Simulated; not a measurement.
# ZrO2 — field gradients at the nuclei

The cell is a Materials Project structure (computed, not necessarily an observed phase).

Space group Pca2_1 (No. 29); a = 5.2834, b = 5.0747, c = 5.1011 Å.

| site | Wyckoff | site symmetry | x | y | z |
| --- | --- | --- | --- | --- | --- |
| Zr | 4a | 1 | 0.0303 | 0.7335 | 0.7491 |
| O5 | 4a | 1 | 0.2299 | 0.4633 | 0.5008 |
| O6 | 4a | 1 | 0.3650 | 0.9326 | 0.6061 |

One atom of each set is listed.

Computed with an electronic-structure code: DFT, PBE, plane waves and PAW (field gradients read without the response of the frozen cores, which leaves them typically 4 to 6 % off), scalar-relativistic, 420 eV cutoff, Γ-centred 4×4×4 k-points, Fermi–Dirac smearing 0.02 eV.

Conventions: |V_zz| ≥ |V_yy| ≥ |V_xx|, η = (V_xx − V_yy)/V_zz, C_Q = eQV_zz/h.

Zr-91: I = 5/2, Q = -176.0 mb; ¹⁷O: I = 5/2, Q = -25.58 mb. Quadrupole moments are those of Pyykkö's year-2017 table.

Task: Give the quadrupolar parameters of the distinct sites.

Result: 

```tsv
site	atoms	first shell	V_zz (10²¹ V/m²)	η	C_Q (MHz)
Zr	4	7 O at 2.04–2.27 Å	-4.06	0.86	17.3
O5	4	4 Zr at 2.13–2.27 Å	2.04	0.15	-1.26
O6	4	3 Zr at 2.04–2.16 Å; also 1 Zr at 3.25 Å	-2.56	0.59	1.58
```

Without spin–orbit coupling (the program notes it for Zr) the gradients can shift by some per cent, and by up to a factor of two, as the program warns.

Time and hardware: the run behind this (12 atoms in its input) took 6.3 s of wall time on one thread of AMD EPYC 9R45 (Zen 5), with a peak memory of 0.5 GiB. Launch command: `dft run input.yaml --threads 1 --pin off --max-ram 3072MiB --backend cpu --events-out ev --progress --plain --runs-dir out`. The host was shared, so the time is rough. The program was a development build.
